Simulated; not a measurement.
## ZrO₂ (Fm-3m), a sublattice moved along a line

These are results of DFT PBE, scalar-relativistic, plane waves, PAW, not measurements. Cutoff 420 eV, Γ-centred 8×8×8 k-points, Gaussian smearing of 0.05 eV. No spin polarisation. Energies are free energies at this smearing, counted from the undisturbed cell; pressure is positive in compression.

The undisturbed cell (as given, not relaxed at this level; it stands at 6.8 GPa; this fluorite-type form isn't the usual structure):

```
CELL_PARAMETERS angstrom
0.00000 2.53500 2.53500
2.53500 0.00000 2.53500
2.53500 2.53500 0.00000
ATOMIC_POSITIONS crystal
Zr 0.00000 0.00000 0.00000
O 0.25000 0.25000 0.25000
O 0.75000 0.75000 0.75000
```

Every O atom is moved by x along the Cartesian unit vector (0.000, 0.000, -1.000); the cell and all other atoms stay fixed.

```csv
x (Å),ΔE (meV/cell),force along x on the moved atoms (eV/Å)
-0.5000,1089.1,5.28
-0.2500,207.8,1.91
0.0000,0.0,0.00
0.0625,10.8,-0.35
0.1250,45.3,-0.77
0.1875,108.7,-1.28
0.3125,350.0,-2.65
0.3750,541.6,-3.49
0.4375,787.2,-4.38
```

By symmetry 0.5000 repeats -0.5000, -0.3750 repeats 0.3750, 0.2500 repeats -0.2500, -0.1250 repeats 0.1250 in energy, with the opposite slope along the path.

Run times: 9 of the runs behind this (PBE single point; inputs of 3 atoms) took 1.2 to 2.5 s of wall time each (median 1.8 s), on one thread of Intel Xeon Platinum 8488C (Sapphire Rapids) or Intel Xeon at 2.7 GHz. The hosts were shared, so the times are rough. The program was a development build.
